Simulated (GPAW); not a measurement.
The system is KNiF3.

```xyz
5
Lattice="4.0000 0.0000 0.0000 0.0000 4.0000 0.0000 0.0000 0.0000 4.0000" Properties=species:S:1:pos:R:3 pbc="T T T"
Ni    2.0000    2.0000    2.0000
K     0.0000    0.0000    0.0000
F     2.0000    0.0000    2.0000
F     0.0000    2.0000    2.0000
F     2.0000    2.0000    0.0000
```

Base run:

- Program: GPAW 26.7.0
- Functional: PBEsol
- Potentials or basis: PAW data sets generated in the run's folder for this functional
- Cutoff: 600 eV
- Basis: pw
- k mesh: 6 × 6 × 6
- Occupations: fermi-dirac, width 0.05 eV
- Spin: collinear spin, ferromagnetic start
- Starting moments: [2.0, 0.0, 0.0, 0.0, 0.0] μB

Its results: band gap on the k mesh 0.41 eV, indirect (least direct gap 0.74 eV); pressure 1.4 GPa; net moment 2.00 μB per cell; site moments Ni +1.74; K -0.00; F +0.07 μB.

Task: The run is repeated on the same cell with these changes: functional from PBEsol to LDA; potentials or basis from PAW data sets generated in the run's folder for this functional to the program's PAW data sets (release 1.2.1) made for this functional. What comes out?

Result: Band gap on the k mesh none (metal or under the smearing width); pressure -4.7 GPa; net moment 1.84 μB per cell; site moments Ni +1.60; K -0.00; F +0.07 μB.

Caveats: the cutoff is short for stress and forces, so pressures can be off by a GPa or more; the stock nickel data set gives pressures a few GPa off other programs; a cell with one magnetic atom can't hold antiferromagnetic order, which such compounds often take; semilocal functionals often make such compounds metallic where correlation or magnetic order opens a gap, which also shifts bond lengths (some runs).

A k mesh can miss the band edges.

Not every run made on this cell is shown here.

Wall time of the runs with 5 atoms in the input: PBEsol single point, 77 s; LDA single point, 79 s. They ran on one thread of Arm Neoverse V1. Each time covers all that its run computed. The hosts were shared with other jobs, which can slow a run.
